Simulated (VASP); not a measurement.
# AlP (F-43m) in VASP: further runs

The runs below take AlP through G0W0 quasiparticle levels, with PBE.

All numbers are computed with VASP 6.6.1; they aren't measurements. Logs are shortened: lines on timing, memory, paths and dates and some standing lists are left out, and cuts for length are marked.

**1. The structure**

Symmetry: F-43m, No. 216, cubic system. The conventional cell has a = 5.451 Å, b = 5.451 Å, c = 5.451 Å, α = 90.00°, β = 90.00°, γ = 90.00°. P (site symmetry -43m) is surrounded by 4 Al at 2.36 Å. Al (site symmetry -43m) is surrounded by 4 P at 2.36 Å.

**2. G0W0 quasiparticle levels, PBE**

Input file POSCAR:

```
AlP
1.0
    0.0000000000      2.7255000000      2.7255000000
    2.7255000000      0.0000000000      2.7255000000
    2.7255000000      2.7255000000      0.0000000000
P Al
1 1
Direct
    0.7500000000      0.7500000000      0.7500000000
    0.0000000000      0.0000000000      0.0000000000
```

Input file INCAR.step1:

```
SYSTEM = AlP
ALGO = Normal
EDIFF = 1E-8
ENCUT = 450
GGA = PE
ISMEAR = 0
LASPH = .True.
LCHARG = .False.
LREAL = .False.
LWAVE = .True.
NELM = 80
PREC = Accurate
SIGMA = 0.01
```

Input file INCAR.step2:

```
SYSTEM = AlP
ALGO = Exact
EDIFF = 1E-8
ENCUT = 450
GGA = PE
ISMEAR = 0
ISTART = 1
LASPH = .True.
LCHARG = .False.
LOPTICS = .True.
LREAL = .False.
LWAVE = .True.
NBANDS = 246
NELM = 1
PREC = Accurate
SIGMA = 0.01
```

Input file INCAR.step3:

```
SYSTEM = AlP
ALGO = EVGW0
EDIFF = 1E-8
ENCUT = 450
ENCUTGW = 75
GGA = PE
ISMEAR = 0
ISTART = 1
LASPH = .True.
LCHARG = .False.
LREAL = .False.
LWAVE = .False.
NBANDS = 246
NBANDSGW = 12
NELMGW = 1
NOMEGA = 48
PREC = Accurate
PRECFOCK = Fast
SIGMA = 0.01
```

Input file KPOINTS:

```
k-points
0
Gamma
  3 3 3
  0 0 0
```

Potentials or basis: VASP PAW PBE potentials, release 64 (P_GW, Al_GW).

Command:

```bash
> cat potpaw_PBE.64/P_GW/POTCAR potpaw_PBE.64/Al_GW/POTCAR > POTCAR
> cp INCAR.step1 INCAR
> mpirun -np 1 vasp_std > vasp.out
> cp INCAR.step2 INCAR
> mpirun -np 1 vasp_std > vasp.out
> cp INCAR.step3 INCAR
> mpirun -np 1 vasp_std > vasp.out
```

OUTCAR:

```text
SYSTEM = AlP
   EDIFF = 1E-8
   ENCUT = 450
   ENCUTGW = 75
   GGA = PE
   ISMEAR = 0
   ISTART = 1
   LASPH = .True.
   LREAL = .False.
   NELMGW = 1
   PREC = Accurate
   PRECFOCK = Fast

 Found      4 irreducible k-points:

 Following reciprocal coordinates:
            Coordinates               Weight
  0.000000  0.000000  0.000000      1.000000
  0.333333  0.000000  0.000000      8.000000
  0.333333  0.333333  0.000000      6.000000
 -0.333333  0.333333  0.000000     12.000000
   k-points           NKPTS =      4   k-points in BZ     NKDIM =     27   number of bands    NBANDS=    246
   number of dos      NEDOS =    301   number of ions     NIONS =      2
   total plane-waves  NPLWV =  21952
   dimension x,y,z NGX =    28 NGY =   28 NGZ =   28
   dimension x,y,z NGXF=    56 NGYF=   56 NGZF=   56
   ions per type =               1   1
   NGX,Y,Z   is equivalent  to a cutoff of  12.08, 12.08, 12.08 a.u.
   NGXF,Y,Z  is equivalent  to a cutoff of  24.15, 24.15, 24.15 a.u.
 SYSTEM =  AlP
   PREC   = accura    normal or accurate (medium, high low for compatibility)
   ISTART =      1    job   : 0-new  1-cont  2-samecut
   ICHARG =      0    charge: 1-file 2-atom 10-const
   ISPIN  =      1    spin polarized calculation?
   LNONCOLLINEAR =      F non collinear calculations
   LSORBIT =      F    spin-orbit coupling
   LASPH  =      T    aspherical Exc in radial PAW
   ENCUT  =  450.0 eV  33.07 Ry    5.75 a.u.   6.67  6.67  6.67*2*pi/ulx,y,z
   NELM   =     60;   NELMIN=  2; NELMDL=  0     # of ELM steps
   EDIFF  = 0.1E-07   stopping-criterion for ELM
   LREAL  =      F    real-space projection
   EDIFFG = 0.1E-06   stopping-criterion for IOM
   NSW    =      0    number of steps for IOM
   IBRION =     -1    ionic relax: 0-MD 1-quasi-New 2-CG
   NFREE  =      0    steps in history (QN), initial steepest desc. (CG)
   ISIF   =      0    stress and relaxation
   ISYM   =      3    0-nonsym 1-usesym 2-fastsym
   POTIM  = 0.5000    time-step for ionic-motion
   TEBEG  =    0.0;   TEEND  =   0.0 temperature during run
   PSTRESS=    0.0 pullay stress
   NELECT =       8.0000    total number of electrons
   NUPDOWN=      -1.0000    fix difference up-down
   EMIN   =  10.00;   EMAX   =-10.00  energy-range for DOS
   EFERMI =   0.00;   METHOD = LEGACY
   ISMEAR =     0;   SIGMA  =   0.01  broadening in eV -4-tet -1-fermi 0-gaus
   EFERMI_NEDOS =   21; number of points for ismear=-14 and -15
   IALGO  =     38    algorithm
   IMIX   =      4    mixing-type and parameters
     AMIX     =   0.40;   BMIX     =  1.00
     AMIX_MAG =   1.60;   BMIX_MAG =  1.00
  volume/ion in A,a.u.               =      20.25       136.63
  Fermi-wavevector in a.u.,A,eV,Ry     =   0.953488  1.801831 12.369596  0.909140
  Thomas-Fermi vector in A             =   2.082148
   LORBIT       =      0    0 simple, 1 ext, 2 COOP (PROOUT), +10 PAW based schemes
   GGA     = PE    functional components
   LHFCALC =     T    Hartree Fock is set to
   PRECFOCK=fast      Normal, Fast or Accurate (Low or Medium for compatibility)
   ENCUT4O =  -1.0   cutoff for four orbital integrals eV
   NKREDX  =     1    reduce k-point grid by
   NKREDY  =     1    reduce k-point grid by
   NKREDZ  =     1    reduce k-point grid by
   AEXX    =    1.0000 exact exchange contribution
   HFSCREEN=    0.0000 screening length (either q_TF or 0.3 A-1)
   HFSCREENC=   0.0000 screening length for correlation (either q_TF or 0.3 A-1)
   ENCUTFOCK=  -1.0 apply spherical cutoff to Coloumb kernel
   IVDW    =     0    specifies the selected vdW correction
   LEPSILON=     F    determine dielectric tensor
   LRPA    =     F    only Hartree local field effects (RPA)
   LRPAFORCE           =     F    calculate RPA forces
   ENCUTGW             =  75.0    cutoff for response function in eV
   ENCUTGWSOFT         =  60.0    soft cutoff for Coulomb kernel in GW response function in eV
   ENCUTLF             =  -1.0    cutoff for local field effects
   NELMGW              =     1    number of iterations in solving QP/BSE equation
   NELMHF              =     1    number of iterations in the inner HF iteration
   NKREDLFX            =     1    NKREDLFY  =   1   NKREDLFZ  =   1
 non-spin polarized calculation
 Gauss-broadening in eV      SIGMA  =   0.01
  energy-cutoff  :      450.00
  volume of cell :       40.49
 maximum number of plane-waves:       893
 NGX is ok and might be reduce to    28
  NGX = 16; NGY = 16; NGZ = 16
   NGX = 13   NGY = 13   NGZ = 13
 maximum number of plane-waves:        64
 NGX is ok and might be reduce to    14

 QP shifts <psi_nk| G(iteration)W_0 |psi_nk>: iteration 1
 for sc-GW calculations column KS-energies equals QP-energies in previous step
 and V_xc(KS)=  KS-energies - (<T + V_ion + V_H > + <T+V_H+V_ion>^1  + <V_x>^1)

 k-point   1 :       0.0000    0.0000    0.0000
  band No.  KS-energies  QP-energies   sigma(KS)   V_xc(KS)     V^pw_x(r,r')   Z            occupation Imag(sigma)

      1      -7.5325      -8.0340     -11.7323     -11.0661     -18.3884       0.7528       2.0000       1.4134
      2       4.0186       3.5309     -12.6241     -11.9873     -14.4720       0.7659       2.0000       0.0850
      3       4.0186       3.5309     -12.6241     -11.9873     -14.4720       0.7659       2.0000       0.0850
      4       4.0186       3.5309     -12.6241     -11.9873     -14.4720       0.7659       2.0000       0.0850
      5       7.3455       7.7098      -9.6516     -10.1275      -5.2000       0.7655       0.0000      -0.0912
      6       8.5126       8.8610      -9.1854      -9.6479      -4.7204       0.7533       0.0000      -0.0963
      7       8.5126       8.8610      -9.1854      -9.6479      -4.7204       0.7533       0.0000      -0.0963
      8       8.5126       8.8610      -9.1854      -9.6479      -4.7204       0.7533       0.0000      -0.0963
      9      12.7747      13.2246      -9.3451      -9.9378      -4.1382       0.7591       0.0000      -0.1820
     10      12.7747      13.2246      -9.3451      -9.9378      -4.1382       0.7591       0.0000      -0.1820
     11      14.2953      14.2275      -7.8093      -7.7231      -2.1975       0.7866       0.0000      -0.4070
     12      16.2347      16.1758      -8.0640      -7.9861      -2.0547       0.7561       0.0000      -0.5823

 k-point   2 :       0.3333    0.0000    0.0000
  band No.  KS-energies  QP-energies   sigma(KS)   V_xc(KS)     V^pw_x(r,r')   Z            occupation Imag(sigma)

      1      -6.4231      -6.7991     -11.9936     -11.4445     -18.3317       0.6846       2.0000       1.0852
      2      -0.3697      -1.0253     -11.3572     -10.4656     -14.3445       0.7352       2.0000       0.1885
      3       3.3930       2.8670     -12.3984     -11.7084     -14.3647       0.7624       2.0000       0.0830
      4       3.3930       2.8670     -12.3984     -11.7084     -14.3647       0.7624       2.0000       0.0830
      5       7.0417       7.3594      -9.2384      -9.6493      -4.9779       0.7732       0.0000      -0.0827
      6       8.9975       9.3156      -9.0291      -9.4455      -4.4446       0.7640       0.0000      -0.1126
      7       8.9975       9.3156      -9.0291      -9.4455      -4.4446       0.7640       0.0000      -0.1126
      8      11.9581      12.1126      -9.3031      -9.5116      -3.9971       0.7413       0.0000      -0.2338
      9      13.0822      13.4191      -9.2844      -9.7322      -3.9048       0.7524       0.0000      -0.2585
     10      13.0822      13.4191      -9.2844      -9.7322      -3.9048       0.7524       0.0000      -0.2585
     11      14.3335      14.3430      -8.2890      -8.3012      -2.6728       0.7765       0.0000      -0.3896
     12      19.3092      19.4616      -8.9500      -9.1573      -2.4778       0.7354       0.0000      -0.7319

 k-point   3 :       0.3333    0.3333    0.0000
  band No.  KS-energies  QP-energies   sigma(KS)   V_xc(KS)     V^pw_x(r,r')   Z            occupation Imag(sigma)

      1      -6.0259      -6.3947     -12.1286     -11.5766     -18.3027       0.6681       2.0000       0.9803
      2      -0.0355      -0.6345     -11.7209     -10.9059     -14.6450       0.7350       2.0000       0.1762
      3       2.2577       1.6551     -11.9385     -11.1367     -14.1656       0.7516       2.0000       0.0901
      4       2.2577       1.6551     -11.9385     -11.1367     -14.1656       0.7516       2.0000       0.0901
      5       6.1650       6.2923      -8.4412      -8.6047      -4.3766       0.7791       0.0000      -0.0807
      6       7.1497       7.3576      -8.6905      -8.9580      -4.4708       0.7769       0.0000      -0.0858
      7      12.4416      12.8528      -9.8689     -10.4213      -4.4706       0.7444       0.0000      -0.2417
      8      12.4416      12.8528      -9.8689     -10.4213      -4.4706       0.7444       0.0000      -0.2417
      9      13.6936      14.0843     -10.1253     -10.6444      -4.5671       0.7527       0.0000      -0.2925
     10      14.8508      15.2651      -9.5466     -10.1043      -3.8651       0.7428       0.0000      -0.3406
     11      18.3876      18.6578      -9.5949      -9.9633      -2.9702       0.7333       0.0000      -0.7574
     12      18.3876      18.6578      -9.5949      -9.9633      -2.9702       0.7333       0.0000      -0.7574

 k-point   4 :      -0.3333    0.3333    0.0000
  band No.  KS-energies  QP-energies   sigma(KS)   V_xc(KS)     V^pw_x(r,r')   Z            occupation Imag(sigma)

      1      -5.3117      -5.6661     -12.5745     -12.0561     -18.5217       0.6836       2.0000       0.8610
      2      -0.9402      -1.5954     -11.3197     -10.4171     -14.5550       0.7259       2.0000       0.2157
      3       0.4339      -0.2499     -11.0761     -10.1583     -13.5865       0.7451       2.0000       0.1344
      4       2.5228       1.9396     -12.0492     -11.2765     -14.1946       0.7548       2.0000       0.0862
      5       6.7839       6.9487      -8.5710      -8.7830      -4.3897       0.7771       0.0000      -0.0854
      6      10.4000      10.7143      -9.6346     -10.0455      -4.9274       0.7650       0.0000      -0.1348
      7      11.5511      11.8871      -9.3807      -9.8324      -4.1493       0.7439       0.0000      -0.2088
      8      11.8214      12.2565     -10.0778     -10.6622      -5.0235       0.7446       0.0000      -0.1838
      9      12.9114      13.2658      -9.3358      -9.8046      -4.0419       0.7559       0.0000      -0.2437
     10      12.9183      13.1255      -9.0511      -9.3301      -3.2712       0.7424       0.0000      -0.3174
     11      19.2473      19.3108      -8.6471      -8.7317      -2.4092       0.7516       0.0000      -0.7112
     12      19.7016      19.7062      -8.7067      -8.7127      -2.3057       0.7608       0.0000      -0.8206
```

It took 43 s on 1 thread of Intel Xeon Platinum 8559C (Emerald Rapids), shared host; peak memory 0.25 GiB.

The run converged, but some of its settings lie outside the range that counts as converged, so its numbers aren't taken as properties of the crystal.

Results:

```yaml
Band_gap_on_the_k_mesh_mean-field_level: 2.15 eV, indirect (least direct gap 3.33 eV)
Quasiparticle_gap: 2.76 eV
Least_direct_quasiparticle_gap: 4.18 eV
```

Caveat: the k mesh is coarse (spacing up to 0.67 Å⁻¹), so the values aren't converged; bands, screening cutoff and mesh are small and nothing is extrapolated, so the quasiparticle values aren't converged; an odd mesh through Γ misses points on the zone boundary, where band edges often lie.

**3. G0W0 quasiparticle levels, PBE**

POSCAR is that of step 2.

INCAR.step1 is that of step 2.

INCAR.step2, as its differences from that of step 2:

```diff
@@ -12,3 +12,3 @@
 LWAVE = .True.
-NBANDS = 246
+NBANDS = 165
 NELM = 1
```

INCAR.step3, as its differences from that of step 2:

```diff
@@ -4,3 +4,3 @@
 ENCUT = 450
-ENCUTGW = 75
+ENCUTGW = 200
 GGA = PE
@@ -12,3 +12,3 @@
 LWAVE = .False.
-NBANDS = 246
+NBANDS = 165
 NBANDSGW = 12
```

KPOINTS is that of step 2.

Potentials or basis: VASP PAW PBE potentials, release 64 (P_GW, Al_GW).

Command:

```bash
> cat potpaw_PBE.64/P_GW/POTCAR potpaw_PBE.64/Al_GW/POTCAR > POTCAR
> cp INCAR.step1 INCAR
> mpirun -np 1 vasp_std > vasp.out
> cp INCAR.step2 INCAR
> mpirun -np 1 vasp_std > vasp.out
> cp INCAR.step3 INCAR
> mpirun -np 1 vasp_std > vasp.out
```

OUTCAR:

```text
SYSTEM = AlP
   EDIFF = 1E-8
   ENCUT = 450
   ENCUTGW = 200
   GGA = PE
   ISMEAR = 0
   ISTART = 1
   LASPH = .True.
   LREAL = .False.
   NELMGW = 1
   PREC = Accurate
   PRECFOCK = Fast

 Found      4 irreducible k-points:

 Following reciprocal coordinates:
            Coordinates               Weight
  0.000000  0.000000  0.000000      1.000000
  0.333333  0.000000  0.000000      8.000000
  0.333333  0.333333  0.000000      6.000000
 -0.333333  0.333333  0.000000     12.000000
   k-points           NKPTS =      4   k-points in BZ     NKDIM =     27   number of bands    NBANDS=    165
   number of dos      NEDOS =    301   number of ions     NIONS =      2
   total plane-waves  NPLWV =  21952
   dimension x,y,z NGX =    28 NGY =   28 NGZ =   28
   dimension x,y,z NGXF=    56 NGYF=   56 NGZF=   56
   ions per type =               1   1
   NGX,Y,Z   is equivalent  to a cutoff of  12.08, 12.08, 12.08 a.u.
   NGXF,Y,Z  is equivalent  to a cutoff of  24.15, 24.15, 24.15 a.u.
[... 54 lines left out ...]
   NELMHF              =     1    number of iterations in the inner HF iteration
   NKREDLFX            =     1    NKREDLFY  =   1   NKREDLFZ  =   1
 non-spin polarized calculation
 Gauss-broadening in eV      SIGMA  =   0.01
  energy-cutoff  :      450.00
  volume of cell :       40.49
 maximum number of plane-waves:       893
 NGX is ok and might be reduce to    28
  NGX = 16; NGY = 16; NGZ = 16
   NGX = 13   NGY = 13   NGZ = 13
 maximum number of plane-waves:       266

 QP shifts <psi_nk| G(iteration)W_0 |psi_nk>: iteration 1
 for sc-GW calculations column KS-energies equals QP-energies in previous step
 and V_xc(KS)=  KS-energies - (<T + V_ion + V_H > + <T+V_H+V_ion>^1  + <V_x>^1)

 k-point   1 :       0.0000    0.0000    0.0000
  band No.  KS-energies  QP-energies   sigma(KS)   V_xc(KS)     V^pw_x(r,r')   Z            occupation Imag(sigma)

      1      -7.5325      -8.2688     -12.0467     -11.0661     -18.3884       0.7509       2.0000       1.3824
      2       4.0186       3.2641     -12.9711     -11.9873     -14.4720       0.7669       2.0000       0.0676
      3       4.0186       3.2641     -12.9711     -11.9873     -14.4720       0.7669       2.0000       0.0676
      4       4.0186       3.2641     -12.9711     -11.9873     -14.4720       0.7669       2.0000       0.0676
      5       7.3455       7.5592      -9.8500     -10.1275      -5.2000       0.7703       0.0000      -0.0932
      6       8.5126       8.7824      -9.2921      -9.6479      -4.7204       0.7584       0.0000      -0.0958
      7       8.5126       8.7824      -9.2921      -9.6479      -4.7204       0.7584       0.0000      -0.0958
      8       8.5126       8.7824      -9.2921      -9.6479      -4.7204       0.7584       0.0000      -0.0958
      9      12.7747      13.1186      -9.4856      -9.9378      -4.1382       0.7607       0.0000      -0.1685
     10      12.7747      13.1186      -9.4856      -9.9378      -4.1382       0.7607       0.0000      -0.1685
     11      14.2953      14.2060      -7.8358      -7.7231      -2.1975       0.7915       0.0000      -0.4054
     12      16.2347      16.1692      -8.0725      -7.9861      -2.0547       0.7586       0.0000      -0.5923
[... 36 lines left out ...]
      1      -5.3117      -5.9328     -12.9714     -12.0561     -18.5217       0.6785       2.0000       0.8361
      2      -0.9402      -1.7540     -11.5413     -10.4171     -14.5550       0.7239       2.0000       0.1980
      3       0.4339      -0.4003     -11.2839     -10.1583     -13.5865       0.7411       2.0000       0.1214
      4       2.5228       1.7204     -12.3406     -11.2765     -14.1946       0.7541       2.0000       0.0743
      5       6.7839       6.8823      -8.6562      -8.7830      -4.3897       0.7764       0.0000      -0.0833
      6      10.4000      10.5781      -9.8147     -10.0455      -4.9274       0.7717       0.0000      -0.1388
      7      11.5511      11.7966      -9.4999      -9.8324      -4.1493       0.7385       0.0000      -0.2031
      8      11.8214      12.1044     -10.2758     -10.6622      -5.0235       0.7327       0.0000      -0.1741
      9      12.9114      13.1572      -9.4788      -9.8046      -4.0419       0.7544       0.0000      -0.2326
     10      12.9183      13.0556      -9.1451      -9.3301      -3.2712       0.7422       0.0000      -0.3144
     11      19.2473      19.2486      -8.7299      -8.7317      -2.4092       0.7545       0.0000      -0.7149
     12      19.7016      19.6485      -8.7826      -8.7127      -2.3057       0.7591       0.0000      -0.8252
```

OUTCAR.step2:

```text
SYSTEM = AlP
   EDIFF = 1E-8
   ENCUT = 450
   GGA = PE
[... 519 lines left out ...]
  --------------------------------------------------------------------------------------------------------------
     0.00000    16.48132    16.48132    16.48132    -0.00000    -0.00000     0.00000
     1.78139    20.13951    20.13951    20.13951    -0.00000    -0.00000     0.00000
     3.56279    32.50966    32.50966    32.50966    -0.00000    -0.00000     0.00000
     5.34418     0.67951     0.67951     0.67951     0.00000     0.00000    -0.00000
     7.12558    -6.77302    -6.77302    -6.77302     0.00000     0.00000     0.00000
     8.90697    -2.48962    -2.48962    -2.48962    -0.00000     0.00000    -0.00000
[... 92 lines left out ...]
   174.57663     0.98807     0.98807     0.98807     0.00000     0.00000    -0.00000
   176.35802     0.98832     0.98832     0.98832     0.00000     0.00000    -0.00000
```

Wall time 44 s (1 thread of Intel Xeon Platinum 8559C (Emerald Rapids), shared host); peak memory 0.3 GiB.

These settings aren't checked as converged: the numbers below hold their error.

What came out:

```
Band gap on the k mesh, mean-field level : 2.15 eV, indirect (least direct gap 3.33 eV)
Quasiparticle gap                        : 2.97 eV
Least direct quasiparticle gap           : 4.30 eV
```

Caveat: the k mesh is coarse (spacing up to 0.67 Å⁻¹), so the values aren't converged; bands, screening cutoff and mesh are small and nothing is extrapolated, so the quasiparticle values aren't converged; an odd mesh through Γ misses points on the zone boundary, where band edges often lie.
